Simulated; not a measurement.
# MnAu (Pm-3m): further runs

Runs on MnAu. Level: PBEsol. Tasks: single point.

All numbers are computed with an electronic-structure code; they aren't measurements. Logs are shortened: lines on timing, memory, paths and dates and some standing lists are left out, and cuts for length are marked.

### Step 1. The structure

Symmetry: Pm-3m, No. 221, cubic system. The conventional cell has a = 3.208 Å, b = 3.208 Å, c = 3.208 Å, α = 90.00°, β = 90.00°, γ = 90.00°. Around Au (site symmetry m-3m) lie 8 Mn at 2.78 Å. Around Mn (site symmetry m-3m) lie 8 Au at 2.78 Å.

The cell comes from a database or a generator and needn't be the stable form of this composition.

### Step 2. Single point, PBEsol, collinear spin, random start

input.yaml reads:

```yaml
crystal:
  lattice:
    - [3.20775807, 0.0, 0.0]
    - [0.0, 3.20775807, 0.0]
    - [0.0, 0.0, 3.20775807]
  atoms:
    - { symbol: Au, position: [0.0, 0.0, 0.0] }
    - { symbol: Mn, position: [0.5, 0.5, 0.5], spin: 3.63 }
hamiltonian:
  xc: pbesol
  pseudopotentials: { kind: paw }
magnetization:
  spin_polarized: true
kpoints:
  mp_grid: { grid: [8, 8, 8] }
scf:
  occupations: { method: fermi_dirac, width: 0.05 }
output:
  forces: true
  stress: true
  eigenvalues: true
```

Potentials or basis: built-in PAW.

Command:

```sh
$ dft run input.yaml --threads 2 --pin off --max-ram 5632MiB --backend cpu --events-out ev --progress --plain --runs-dir out
```

The log of the run:

```text
Warning: RAYON_NUM_THREADS=2 ignored (pool sized by the plan → 2); use --threads N
Engine: dft, aarch64-unknown-linux-gnu
Pseudopotentials: kind: paw
Pseudopotential: Au, paw, valence charge 19, recommended cutoff 420 eV (normal), Au.paw
Pseudopotential: Mn, paw, valence charge 15, recommended cutoff 420 eV (normal), Mn.paw
Functional definition: PBEsol
  exchange = pbesol_x
  correlation = pbesol_c
Crystal: 2 atoms, lattice volume = 33.007 Å³
Basis set: ecut = 420 eV, 619 PW (Γ), exchange–correlation on 48×48×48 points (8 copies of the dense FFT grid, shifted against one another)
Bands: 23, of which v1, the nominal top of the filled ones, is band 17 counted from 1 (16 counted from 0)
Symmetry: 48 space group operations
Space group: Pm-3m (ITA 221), of the structure as read, at distance tolerance 3.2e-5 Å
Magnetic group: BNS 221.92 (UNI 1594), of the structure as read, at distance tolerance 3.2e-5 Å
k-points: 35 of 512
Non-local potential: Au, projectors of the file, l = 0: 3, l = 1: 2, l = 2: 2, l = 3: 1
Non-local potential: Mn, projectors of the file, l = 0: 3, l = 1: 2, l = 2: 3, l = 3: 1
PAW form: soft (Blöchl's): semilocal exchange-correlation on the pseudo side does not see the compensation charge
PAW frozen core: Au, regenerated for the run's functional, and the local potential with it (the file was generated under x = pbe(κ = 0.804, μ = 0.2195149727645171), c = pbe(β = 0.06672455060314922))
PAW frozen core: Mn, regenerated for the run's functional, and the local potential with it (the file was generated under x = pbe(κ = 0.804, μ = 0.2195149727645171), c = pbe(β = 0.06672455060314922))
PAW one-centre angular grid: Au, 590 points (default); XC on 64 Gauss nodes
PAW one-centre angular grid: Mn, 590 points (default); XC on 64 Gauss nodes
Initial density: superposition of atomic densities (chi_scale 0.1, normalization cell, long waves kept (reshape's long-wave potential 0.00 eV rms))
Starting moments: Σ|m| = 3.63 μB on 1 of 2 sites
Initial wavefunctions: pseudopotential atomic-orbital guess
Functional: x = pbesol(κ = 0.804, μ = 0.12345679012345678), c = pbesol(β = 0.046)
SCF iter   1: F=—  HF=-16879.877588 eV  |F-HF|=—  |Δ(HF+E_count)|=         —  Δρ=1.93e-1 (↑1.60e-1 ↓1.93e-1)  dr2=6.06e1  dr2_m=1.43e-1  M=3.521 μB ∫|m|=3.537 μB  β_m=0.30  ethr=3.10e-3  ⟨swp⟩=4.5  Hψ=5964  notcnv=0
Mixer restart at iter 1: flushing history
preconditioner: auto → none  [metal: Δε(μ)=0.016 eV  Ē_g=7.600 eV  σ=0.050 eV  W_gap=0.08  n_scr=6 (ndim 8)  ℏωp=27.4 eV  f_vac=0.000  D(μ)=4.60/eV (n_scr^D=80)  sad-step TF]
SCF iter   2: F=—  HF=-16876.788071 eV  |F-HF|=—  |Δ(HF+E_count)|=    3.09e0  Δρ=5.91e-2 (↑5.91e-2 ↓4.96e-2)  dr2=6.24e0  dr2_m=1.44e-1  M=3.839 μB ∫|m|=3.906 μB  β_m=0.35  ethr=3.10e-3  ⟨swp⟩=3.2  Hψ=4102  notcnv=0  defer=16
SCF iter   3: F=—  HF=-16875.620810 eV  |F-HF|=—  |Δ(HF+E_count)|=    1.17e0  Δρ=2.42e-2 (↑2.42e-2 ↓2.33e-2)  dr2=1.96e-1  dr2_m=1.09e-1  M=3.916 μB ∫|m|=4.032 μB  β_m=0.48  ethr=3.10e-3  ⟨swp⟩=2.9  Hψ=3224  notcnv=0  defer=28
SCF iter   4: F=—  HF=-16875.621739 eV  |F-HF|=—  |Δ(HF+E_count)|=   9.29e-4  Δρ=2.58e-2 (↑1.18e-2 ↓2.58e-2)  dr2=4.07e-1  dr2_m=1.97e-2  M=3.969 μB ∫|m|=4.107 μB  β_m=0.44  ethr=5.78e-4  ⟨swp⟩=2.9  Hψ=3896  notcnv=0  defer=37
SCF iter   5: F=—  HF=-16875.642772 eV  |F-HF|=—  |Δ(HF+E_count)|=   2.10e-2  Δρ=1.79e-2 (↑6.40e-3 ↓1.79e-2)  dr2=1.45e-1  dr2_m=3.49e-2  M=4.032 μB ∫|m|=4.170 μB  β_m=0.72  ethr=5.78e-4  ⟨swp⟩=2.5  Hψ=2749  notcnv=0  defer=40
SCF iter   6: F=—  HF=-16875.634639 eV  |F-HF|=—  |Δ(HF+E_count)|=   8.13e-3  Δρ=3.48e-3 (↑3.48e-3 ↓3.48e-3)  dr2=6.65e-4  dr2_m=3.55e-3  M=4.061 μB ∫|m|=4.201 μB  β_m=0.82  ethr=4.26e-4  ⟨swp⟩=2.4  Hψ=2400  notcnv=0  defer=40
SCF iter   7: F=—  HF=-16875.634602 eV  |F-HF|=—  |Δ(HF+E_count)|=   3.70e-5  Δρ=1.32e-3 (↑1.32e-3 ↓1.10e-3)  dr2=9.23e-5  dr2_m=4.16e-4  M=4.061 μB ∫|m|=4.203 μB  β_m=0.85  ethr=1.96e-6  ⟨swp⟩=2.1  Hψ=3191  notcnv=0  defer=41
SCF iter   8: F=—  HF=-16875.634604 eV  |F-HF|=—  |Δ(HF+E_count)|=   2.24e-6  Δρ=9.37e-4 (↑4.32e-4 ↓9.37e-4)  dr2=3.29e-4  dr2_m=1.13e-4  M=4.060 μB ∫|m|=4.202 μB  β_m=0.92  ethr=2.72e-7  ⟨swp⟩=2.2  Hψ=2511  notcnv=0  defer=42
SCF iter   9: F=—  HF=-16875.634552 eV  |F-HF|=—  |Δ(HF+E_count)|=   5.20e-5  Δρ=2.20e-4 (↑1.00e-4 ↓2.20e-4)  dr2=2.14e-5  dr2_m=5.90e-6  M=4.060 μB ∫|m|=4.203 μB  β_m=0.96  ethr=2.72e-7  ⟨swp⟩=2.0  Hψ=2192  notcnv=0  defer=42
SCF iter  10: F=—  HF=-16875.634545 eV  |F-HF|=—  |Δ(HF+E_count)|=   6.98e-6  Δρ=7.54e-6 (↑6.83e-6 ↓7.54e-6)  dr2=6.22e-8  dr2_m=2.08e-9  M=4.061 μB ∫|m|=4.203 μB  β_m=0.98  ethr=6.29e-8  ⟨swp⟩=2.1  Hψ=2046  notcnv=0  defer=42
SCF iter  11: F=-16875.634545 eV  HF=-16875.634545 eV  |F-HF|=9.51e-9  |Δ(HF+E_count)|=  2.40e-10  Δρ=3.38e-6 (↑1.85e-6 ↓3.38e-6)  dr2=1.06e-8  dr2_m=2.50e-10  M=4.061 μB ∫|m|=4.203 μB  ethr=1.83e-10  ⟨swp⟩=4.8  Hψ=6075  notcnv=0
SCF 1 converged in 11 iterations: F = -16875.634545 eV  dr2 = 1.06e-8
SCF converged after 11 iterations
Magnetization: 4.0605 μB (19.0303 up, 14.9697 down)
Absolute magnetization: 4.2043 μB (∫|ρ↑−ρ↓|, with the PAW one-centre terms)
Spin contamination: 0.1277 ħ² per cell (⟨S²⟩ above its minimum at these occupations)
Per-site moments (μB) at R_I (Å): [(0.08284227073062002, 1.1459249908484985), (3.883468927972211, 1.1459249908484985)]
Free energy (F): -16875.634545 eV
Harris-Foulkes:  -16875.634545 eV  (|F-HF|=9.51e-9)
Internal energy: -16875.623673 eV  (E = F + TS)
E sigma→0 (E₀):  -16875.629109 eV
Entropy (-TS):   -0.010872 eV (-5.436 meV/atom)
Fermi energy:    17.277726 eV
--- Per-component energies (eV) ---
  E_band       = -485.483671
  E_kinetic    = 903.881245
  E_local      = -3710.531037  (includes V_loc(G=0)·N_el)
  E_nonlocal   = 325.988468
  E_hartree    = 1539.657995
  E_xc         = -337.649760
  E_vxc        = -417.279384  (∫ρ·V_xc dr)
  E_paw        = -10839.643759  (= ΣΔE_a)
  E_vpaw       = -666.857000  (= ΣTr[D̂ρ^β])
  E_aug_tail   = 0.001419  (compensation charges beyond the density's cutoff)
  E_ewald      = -4757.807373
  E_core_change = 0.479129  (= ΣΔE_core)
  E_smearing   = -0.010872  (= −TS)
  E_closure    = 0.000000  (closes the sum)
  Σ components = -16875.634545   (vs F -16875.634545, Δ=0.00e0)
--- Forces (eV/Å), atoms counted from 1 ---
  atom   1  Au    -0.00000000     0.00000000     0.00000000
  atom   2  Mn     0.00000000    -0.00000000    -0.00000000
  max |Σ_I F_I| component: 7.76e-30 eV/Å
--- Stress (GPa, compression-positive) ---
       -6.051250      -0.000000       0.000000
       -0.000000      -6.051250       0.000000
        0.000000       0.000000      -6.051250
  P = ⅓ Tr σ = -6.0512 GPa (-60.512 kbar)
--- Band table (eV; the first three rows and the last of 70) ---
  k-point 0 ↑: bands = ["-88.7602", "-63.8328", "-40.1253", "-40.1253", "-40.1253", "-32.6874", "-32.6874", "-32.6874", "7.9566", "10.9967", "10.9967", "12.9471", "12.9471", "12.9471", "14.9208", "14.9208", "15.8106", "15.8106", "15.8106", "23.3857", "23.3857", "23.3857", "28.7188"]
  k-point 1 ↑: bands = ["-88.7601", "-63.8326", "-40.1298", "-40.1249", "-40.1249", "-32.6912", "-32.6873", "-32.6873", "8.2266", "11.0921", "11.1421", "12.9094", "12.9094", "13.0137", "14.8038", "14.9659", "15.5912", "15.5912", "15.7285", "21.8145", "23.9531", "23.9531", "29.3062"]
  k-point 2 ↑: bands = ["-88.7599", "-63.8320", "-40.1406", "-40.1238", "-40.1238", "-32.7005", "-32.6871", "-32.6871", "8.9806", "11.3521", "11.5230", "12.8187", "12.8187", "13.1936", "14.4903", "15.0704", "15.1362", "15.1362", "15.5113", "19.2182", "25.4358", "25.4358", "29.4080"]
  k-point 34 ↓: bands = ["-88.6792", "-59.6721", "-40.0585", "-40.0585", "-40.0585", "-28.6279", "-28.6279", "-28.6279", "11.6170", "11.6170", "11.6170", "14.3553", "14.3553", "16.0277", "16.0277", "16.0277", "19.4674", "19.4674", "20.3951", "24.1458", "24.1458", "24.1458", "24.3145"]
```

Wall time 3.5 s (2 threads of Arm Neoverse V1, shared host); peak memory 0.33 GiB.

What came out:

- Free energy: -16875.6345 eV
- Pressure: -6.1 GPa
- Band gap on the k mesh: none (metal or under the smearing width)
- Net moment: 4.06 μB per cell
- Absolute moment: 4.20 μB per cell
- Site moments: Au +0.08; Mn +3.88 μB

Caveat: the PAW data sets come from PBE, with cores solved anew for the run's functional, which leaves a small shift of forces and pressure.

### Step 3. Single point, PBEsol, collinear spin, ferromagnetic start

Edit input.yaml of step 2 so:

```diff
@@ -7,3 +7,3 @@
     - { symbol: Au, position: [0.0, 0.0, 0.0] }
-    - { symbol: Mn, position: [0.5, 0.5, 0.5], spin: 3.63 }
+    - { symbol: Mn, position: [0.5, 0.5, 0.5], spin: 5.5 }
 hamiltonian:
@@ -21 +21,5 @@
   eigenvalues: true
+  write_density: true
+  write_potential: true
+  elf: true
+  volumetric_format: npy
```

Potentials or basis: built-in PAW.

Command:

```sh
$ dft run input.yaml --threads 2 --pin off --max-ram 5632MiB --backend cpu --events-out ev --progress --plain --runs-dir out
```

Wall time 3.9 s (2 threads of Arm Neoverse V1, shared host); peak memory 0.34 GiB.

The run converged. Its results:

```
Free energy            : -16875.6345 eV
Pressure               : -6.1 GPa
Band gap on the k mesh : none (metal or under the smearing width)
Net moment             : 4.06 μB per cell
Absolute moment        : 4.20 μB per cell
Site moments           : Au +0.08; Mn +3.88 μB
```

Levels at points of the mesh, in eV from the Fermi level:
Spin up:
| k point | band 15 | band 16 | band 17 | band 18 | band 19 | band 20 | band 21 | band 22 | band 23 | band 24 |
| --- | --- | --- | --- | --- | --- | --- | --- | --- | --- | --- |
| (0.00, 0.00, 0.00) | -2.36 | -2.36 | -1.47 | -1.47 | -1.47 | 6.11 | 6.11 | 6.11 | 11.44 | 13.22 |
| (0.00, 0.00, -0.50) | -3.36 | -2.67 | -2.67 | -2.19 | -2.15 | -1.27 | 12.02 | 12.02 | 12.10 | 12.83 |
| (0.00, -0.50, -0.50) | -2.25 | -1.89 | -1.24 | -1.24 | -0.98 | -0.98 | 2.45 | 5.02 | 12.72 | 12.72 |
| (-0.50, -0.50, -0.50) | -2.98 | -2.98 | -1.86 | -1.86 | 3.14 | 5.40 | 5.45 | 5.45 | 5.45 | 6.87 |
Spin down:
| k point | band 11 | band 12 | band 13 | band 14 | band 15 | band 16 | band 17 | band 18 | band 19 | band 20 |
| --- | --- | --- | --- | --- | --- | --- | --- | --- | --- | --- |
| (0.00, 0.00, 0.00) | -5.95 | -3.95 | -3.95 | -3.95 | 0.84 | 0.84 | 1.85 | 1.85 | 1.85 | 6.63 |
| (0.00, 0.00, -0.50) | -4.49 | -4.49 | -4.01 | -3.68 | -2.09 | -0.02 | 0.57 | 0.57 | 1.43 | 2.38 |
| (0.00, -0.50, -0.50) | -4.76 | -4.76 | -2.97 | -1.49 | -0.58 | -0.58 | 1.16 | 1.89 | 1.89 | 2.15 |
| (-0.50, -0.50, -0.50) | -5.66 | -2.92 | -2.92 | -1.25 | -1.25 | -1.25 | 2.19 | 2.19 | 3.12 | 6.87 |

Caveat: the PAW data sets come from PBE, with cores solved anew for the run's functional, which leaves a small shift of forces and pressure. The run has no spin-orbit coupling, so splittings on Au are missing.
